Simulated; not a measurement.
Wires are cut from relaxed bulk ScAl (Pm-3m, 19.29 Å³/atom, gap on the mesh 0.00 eV); atoms and period are relaxed, and energies count from that bulk.

Theory: DFT PBE, scalar-relativistic, plane waves, PAW.

Settings: cutoff 420 eV, Γ-centred mesh 1×1×11 on the computed 12-atom cell, Gaussian smearing of 0.05 eV; no spin polarisation.

Start ([110] wire, 12 host atoms a period):

```
Sc Al
1.0
    16.20000    0.00000    0.00000
     0.00000   14.40000    0.00000
     0.00000    0.00000    4.77877
Sc Al
6 6
Direct
  0.42625 0.55866 0.00000
  0.42625 0.32401 0.00000
  0.27876 0.55866 0.50000
  0.72124 0.55866 0.00000
  0.57375 0.55866 0.50000
  0.57375 0.32401 0.50000
  0.27876 0.44134 0.00000
  0.57375 0.67599 0.00000
  0.57375 0.44134 0.00000
  0.42625 0.67599 0.50000
  0.42625 0.44134 0.50000
  0.72124 0.44134 0.50000
```

Question: Give the relaxed structure and its energy.

Answer: The free energy falls by 98 meV/atom.

| Property | Result |
| --- | --- |
| excess energy (eV per host atom) | 0.935 |
| line energy (eV/Å) | 2.730 |
| period (Å) | 4.112 |
| gap on the mesh (eV) | 0 |
| highest filled level or Fermi level under vacuum (eV) | 3.35 |

Relaxed structure:
```
Sc Al
1.0
    16.20000    0.00000    0.00000
     0.00000   14.40000    0.00000
     0.00000    0.00000    4.11163
Sc Al
6 6
Direct
  0.42874 0.57474 0.00000
  0.42824 0.29233 0.00000
  0.29348 0.56599 0.50000
  0.70652 0.56599 0.00000
  0.57126 0.57474 0.50000
  0.57176 0.29233 0.50000
  0.30667 0.43067 0.00000
  0.55697 0.70815 0.00000
  0.56797 0.42811 0.00000
  0.44303 0.70815 0.50000
  0.43203 0.42811 0.50000
  0.69333 0.43067 0.50000
```

Each run keeps its start's symmetry and one magnetic start, so lower states can exist.

It took 3.5 min on 4 threads of Intel(R) Xeon(R) Platinum 8259CL CPU @ 2.50GHz (Skylake/Cascade Lake) (shared host), peak memory 1.8 GiB.